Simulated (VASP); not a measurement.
# InP (P6_3mc) in VASP: single point with PBE0

Aim: the single point of InP with PBE0.

Everything below comes from runs of VASP 6.6.1. Logs are shortened: lines on timing, memory, paths and dates and some standing lists are left out, and cuts for length are marked.

## 1. The crystal as given

The structure is hexagonal, space group P6_3mc (No. 186). The conventional cell has a = 4.149 Å, b = 4.149 Å, c = 6.810 Å, α = 90.00°, β = 90.00°, γ = 120.00°. In (site symmetry 3m) is surrounded by 4 P at 2.54 to 2.55 Å. P (site symmetry 3m) is surrounded by 4 In at 2.54 to 2.55 Å.

Measurements of this composition are mostly on another form, of space group No. 216.

## 2. Single point, PBE0

POSCAR reads:

```
InP
1.0
    4.1493500000      0.0000000000      0.0000000000
   -2.0746700000      3.5934400000      0.0000000000
    0.0000000000      0.0000000000      6.8104200000
In P
2 2
Direct
    0.6666700000      0.3333300000      0.5001700000
    0.3333300000      0.6666700000      0.0001700000
    0.6666700000      0.3333300000      0.8748300000
    0.3333300000      0.6666700000      0.3748300000
```

INCAR.step1 reads:

```
  PREC = Accurate
  ENCUT = 520
  EDIFF = 1E-5
  ISMEAR = 0
  SIGMA = 0.02
  LREAL = F
  LASPH = T
  NELM = 80
  ALGO = Normal
  ISIF = 2
  LWAVE = T
  LCHARG = F
  GGA = PE
```

INCAR.step2 reads:

```
  PREC = Accurate
  ENCUT = 520
  EDIFF = 1E-7
  ISMEAR = 0
  SIGMA = 0.02
  LREAL = F
  LASPH = T
  NELM = 80
  ALGO = Normal
  ISIF = 2
  LWAVE = F
  LCHARG = F
  GGA = PE
  LHFCALC = T
  AEXX = 0.25
  PRECFOCK = Fast
  ISTART = 1
```

KPOINTS reads:

```
regular mesh
0
Gamma
  6 6 4
```

Potentials or basis: VASP PAW PBE potentials, release 64 (In_d, P).

Command:

```
$ cat potpaw_PBE.64/In_d/POTCAR potpaw_PBE.64/P/POTCAR > POTCAR
$ cp INCAR.step1 INCAR
$ mpirun -np 1 vasp_std > vasp.out
$ cp INCAR.step2 INCAR
$ mpirun -np 1 vasp_std > vasp.out
```

OUTCAR:

```text
PREC = Accurate
   ENCUT = 520
   EDIFF = 1E-7
   ISMEAR = 0
   LREAL = F
   LASPH = T
   NELM = 80
   ISIF = 2
   GGA = PE
   LHFCALC = T
   AEXX = 0.25
   PRECFOCK = Fast
   ISTART = 1

 ion  position               nearest neighbor table
   1  0.667  0.333  0.500-   4 2.54   4 2.54   4 2.54   3 2.55
   2  0.333  0.667  0.000-   3 2.54   3 2.54   3 2.54   4 2.55
   3  0.667  0.333  0.875-   2 2.54   2 2.54   2 2.54   1 2.55
   4  0.333  0.667  0.375-   1 2.54   1 2.54   1 2.54   2 2.55

  LATTYP: Found a hexagonal cell.
 ALAT       =     4.1493500000
 C/A-ratio  =     1.6413221348

  Lattice vectors:

 A1 = (   4.1493500000,   0.0000000000,   0.0000000000)
 A2 = (  -2.0746700000,   3.5934400000,   0.0000000000)
 A3 = (   0.0000000000,   0.0000000000,   6.8104200000)

Analysis of symmetry for initial positions (statically):
=====================================================================
 Subroutine PRICEL returns:
 Original cell was already a primitive cell.

 Routine SETGRP: Setting up the symmetry group for a
 hexagonal supercell.

 Subroutine GETGRP returns: Found  4 space group operations
 (whereof  2 operations were pure point group operations)
 out of a pool of 24 trial point group operations.

The static configuration has the point symmetry C_1h.
 The point group associated with its full space group is C_2v.

Analysis of symmetry for dynamics (positions and initial velocities):
=====================================================================
 Subroutine PRICEL returns:
 Original cell was already a primitive cell.

 Routine SETGRP: Setting up the symmetry group for a
 hexagonal supercell.

 Subroutine GETGRP returns: Found  4 space group operations
 (whereof  2 operations were pure point group operations)
 out of a pool of 24 trial point group operations.

The dynamic configuration has the point symmetry C_1h.
 The point group associated with its full space group is C_2v.

 Subroutine INISYM returns: Found  4 space group operations
 (whereof  2 operations are pure point group operations),
 and found     1 'primitive' translations

----------------------------------------------------------------------------------------

                                     Primitive cell

  volume of cell :     101.5464

  direct lattice vectors                    reciprocal lattice vectors
     4.149350000  0.000000000  0.000000000     0.241001603  0.139142102  0.000000000
    -2.074670000  3.593440000  0.000000000     0.000000000  0.278284875  0.000000000
     0.000000000  0.000000000  6.810420000     0.000000000  0.000000000  0.146833822

  length of vectors
     4.149350000  4.149345327  6.810420000     0.278284561  0.278284875  0.146833822

  position of ions in fractional coordinates (direct lattice)
     0.666670000  0.333330000  0.500170000
     0.333330000  0.666670000  0.000170000
     0.666670000  0.333330000  0.874830000
     0.333330000  0.666670000  0.374830000

  ion indices of the primitive-cell ions
   primitive index   ion index
                 1           1
                 2           2
                 3           3
                 4           4

----------------------------------------------------------------------------------------

 KPOINTS: regular mesh

Automatic generation of k-mesh.
 Grid dimensions read from file:
 generate k-points for:    6    6    4

 Generating k-lattice:

  Cartesian coordinates                     Fractional coordinates (reciprocal lattice)
     0.040166934  0.023190350  0.000000000     0.166666667  0.000000000  0.000000000
     0.000000000  0.046380812  0.000000000     0.000000000  0.166666667  0.000000000
     0.000000000  0.000000000  0.036708456     0.000000000  0.000000000  0.250000000

  Length of vectors
     0.046380760  0.046380812  0.036708456

  Shift w.r.t. Gamma in fractional coordinates (k-lattice)
     0.000000000  0.000000000  0.000000000

 Subroutine IBZKPT returns following result:
 ===========================================

 Found     39 irreducible k-points:

 Following reciprocal coordinates:
            Coordinates               Weight
  0.000000  0.000000  0.000000      1.000000
  0.166667 -0.000000  0.000000      4.000000
 -0.166667  0.166667  0.000000      2.000000
  0.333333 -0.000000  0.000000      4.000000
 -0.333333  0.333333  0.000000      2.000000
  0.500000 -0.000000  0.000000      2.000000
[... 16 lines left out ...]
  0.333333  0.166667  0.250000      8.000000
 -0.166667  0.500000  0.250000      8.000000
 [... further k-points ...]
   k-points           NKPTS =     39   k-points in BZ     NKDIM =    144   number of bands    NBANDS=     22
   number of dos      NEDOS =    301   number of ions     NIONS =      4
   total plane-waves  NPLWV =  55296
   dimension x,y,z NGX =    32 NGY =   32 NGZ =   54
   dimension x,y,z NGXF=    64 NGYF=   64 NGZF=  108
   ions per type =               2   2
   NGX,Y,Z   is equivalent  to a cutoff of  12.82, 12.82, 13.18 a.u.
   NGXF,Y,Z  is equivalent  to a cutoff of  25.64, 25.64, 26.36 a.u.
 SYSTEM =  unknown system
   PREC   = accura    normal or accurate (medium, high low for compatibility)
   ISTART =      1    job   : 0-new  1-cont  2-samecut
   ICHARG =      0    charge: 1-file 2-atom 10-const
   ISPIN  =      1    spin polarized calculation?
   LNONCOLLINEAR =      F non collinear calculations
   LSORBIT =      F    spin-orbit coupling
   LASPH  =      T    aspherical Exc in radial PAW
   ENCUT  =  520.0 eV  38.22 Ry    6.18 a.u.   7.72  7.72 12.66*2*pi/ulx,y,z
   NELM   =     80;   NELMIN=  2; NELMDL=  0     # of ELM steps
   EDIFF  = 0.1E-06   stopping-criterion for ELM
   LREAL  =      F    real-space projection
   EDIFFG = 0.1E-05   stopping-criterion for IOM
   NSW    =      0    number of steps for IOM
   IBRION =     -1    ionic relax: 0-MD 1-quasi-New 2-CG
   NFREE  =      0    steps in history (QN), initial steepest desc. (CG)
   ISIF   =      2    stress and relaxation
   ISYM   =      3    0-nonsym 1-usesym 2-fastsym
   POTIM  = 0.5000    time-step for ionic-motion
   TEBEG  =    0.0;   TEEND  =   0.0 temperature during run
   PSTRESS=    0.0 pullay stress
   NELECT =      36.0000    total number of electrons
   NUPDOWN=      -1.0000    fix difference up-down
   EMIN   =  10.00;   EMAX   =-10.00  energy-range for DOS
   EFERMI =   0.00;   METHOD = LEGACY
   ISMEAR =     0;   SIGMA  =   0.02  broadening in eV -4-tet -1-fermi 0-gaus
   EFERMI_NEDOS =   21; number of points for ismear=-14 and -15
   IALGO  =     38    algorithm
   IMIX   =      1    mixing-type and parameters
     AMIX     =   0.40;   BMIX     =  1.00
     AMIX_MAG =   1.60;   BMIX_MAG =  1.00
  volume/ion in A,a.u.               =      25.39       171.32
  Fermi-wavevector in a.u.,A,eV,Ry     =   1.158655  2.189541 18.265574  1.342482
  Thomas-Fermi vector in A             =   2.295255
   LORBIT       =      0    0 simple, 1 ext, 2 COOP (PROOUT), +10 PAW based schemes
   GGA     = PE    functional components
   LHFCALC =     T    Hartree Fock is set to
   PRECFOCK=fast      Normal, Fast or Accurate (Low or Medium for compatibility)
   ENCUT4O =  -1.0   cutoff for four orbital integrals eV
   NKREDX  =     1    reduce k-point grid by
   NKREDY  =     1    reduce k-point grid by
   NKREDZ  =     1    reduce k-point grid by
   AEXX    =    0.2500 exact exchange contribution
   HFSCREEN=    0.0000 screening length (either q_TF or 0.3 A-1)
   HFSCREENC=   0.0000 screening length for correlation (either q_TF or 0.3 A-1)
   ENCUTFOCK=  -1.0 apply spherical cutoff to Coloumb kernel
   IVDW    =     0    specifies the selected vdW correction
   LEPSILON=     F    determine dielectric tensor
   LRPA    =     F    only Hartree local field effects (RPA)
 non-spin polarized calculation
 Gauss-broadening in eV      SIGMA  =   0.02
  energy-cutoff  :      520.00
  volume of cell :      101.55
 maximum number of plane-waves:      2774
  NGX = 18; NGY = 18; NGZ = 30

 number of electron      36.0000004 magnetization

 Free energy of the ion-electron system (eV)
  ---------------------------------------------------
  ext. energy  EPLUGINS =         0.00000000
  ---------------------------------------------------
  free energy    TOTEN  =       -21.77012181 eV

  energy without entropy =      -21.77012181  energy(sigma->0) =      -21.77012181

 E-fermi :   4.4820     XC(G=0):  -7.3142

 val. band max:        4.3798976040   @ k =   0.0000   0.0000   0.0000
 cond. band min:       6.5197948585   @ k =   0.0000   0.0000   0.0000
 fundamental gap:      2.1398972544
 Fermi energy:         4.4819743197

 k-point     1 :       0.0000    0.0000    0.0000
  band No.  band energies     occupation
      1     -11.7283      2.00000
      2     -11.6140      2.00000
      3     -11.6071      2.00000
      4     -11.6071      2.00000
      5     -11.5840      2.00000
      6     -11.5839      2.00000
[... 14 lines left out ...]
     21       9.8381      0.00000
     22       9.8383      0.00000

 k-point     2 :       0.1667   -0.0000    0.0000
  band No.  band energies     occupation
      1     -11.7433      2.00000
      2     -11.6402      2.00000
      3     -11.6015      2.00000
      4     -11.5946      2.00000
      5     -11.5678      2.00000
      6     -11.5677      2.00000
[... 14 lines left out ...]
     21       9.6572      0.00000
     22      10.3581      0.00000

 k-point     3 :      -0.1667    0.1667    0.0000
  band No.  band energies     occupation
      1     -11.7433      2.00000
      2     -11.6402      2.00000
      3     -11.6015      2.00000
      4     -11.5947      2.00000
      5     -11.5678      2.00000
      6     -11.5677      2.00000
[... 14 lines left out ...]
     21       9.6572      0.00000
     22      10.3594      0.00000
[... 476 lines left out ...]
 k-point    23 :       0.3333    0.1667    0.2500
  band No.  band energies     occupation
      1     -11.7663      2.00000
      2     -11.7345      2.00000
      3     -11.5704      2.00000
      4     -11.5618      2.00000
      5     -11.5388      2.00000
      6     -11.5332      2.00000
[... 14 lines left out ...]
     21       9.6895      0.00000
     22      10.2673      0.00000

 k-point    24 :      -0.1667    0.5000    0.2500
  band No.  band energies     occupation
      1     -11.7663      2.00000
      2     -11.7345      2.00000
      3     -11.5705      2.00000
      4     -11.5618      2.00000
      5     -11.5388      2.00000
      6     -11.5332      2.00000
[... 14 lines left out ...]
     21       9.6896      0.00000
     22      10.2672      0.00000

 [... further k-points ...]
[... 5 lines left out ...]
  --------------------------------------------------------------------------------------
  -------------------------------------------------------------------------------------
  Total        0.3478779      0.3483718      0.2615459      0.0004286      0.0000000      0.0000000
  in kB        5.4887453      5.4965378      4.1266165      0.0067629      0.0000000      0.0000000
  external PRESSURE =       5.0372999 kB  Pullay stress =       0.0000000 kB

 VOLUME and BASIS-vectors are now :
 -----------------------------------------------------------------------------
  energy-cutoff  :      520.00
  volume of cell :      101.55
      direct lattice vectors                 reciprocal lattice vectors
     4.149350000  0.000000000  0.000000000     0.241001603  0.139142102  0.000000000
    -2.074670000  3.593440000  0.000000000     0.000000000  0.278284875  0.000000000
     0.000000000  0.000000000  6.810420000     0.000000000  0.000000000  0.146833822

 POSITION                                       TOTAL-FORCE (eV/Angst)
 -----------------------------------------------------------------------------------
      2.07470      1.19780      3.40637        -0.000318      0.000183      0.003380
     -0.00002      2.39564      0.00116         0.000318     -0.000183      0.003380
      2.07470      1.19780      5.95796        -0.000335      0.000194     -0.003380
     -0.00002      2.39564      2.55275         0.000335     -0.000194     -0.003380
 -----------------------------------------------------------------------------------
    total drift:                               -0.000002      0.000000     -0.000015

  FREE ENERGIE OF THE ION-ELECTRON SYSTEM (eV)
  ---------------------------------------------------
  free  energy   TOTEN  =       -21.7701218070 eV

  energy  without entropy=      -21.7701218070  energy(sigma->0) =      -21.77012181
```

It took 3 h on 1 thread of Intel Xeon Platinum 8488C (Sapphire Rapids), shared host; peak memory 0.32 GiB.

Results:

```
Free energy            : -21.7701 eV
Pressure               : 0.5 GPa
Largest force          : 0.003 eV/Å
Band gap on the k mesh : 2.14 eV, direct
```

Forces in eV/Å, atoms in the order of the input:
```
In   0.000  0.000  0.003
In   0.000  0.000  0.003
P    0.000  0.000 -0.003
P    0.000  0.000 -0.003
```

Caveat: the PAW data sets were made with another functional, which shifts forces and pressure a little; spin-orbit coupling is left out, which moves the levels of the heavy elements.
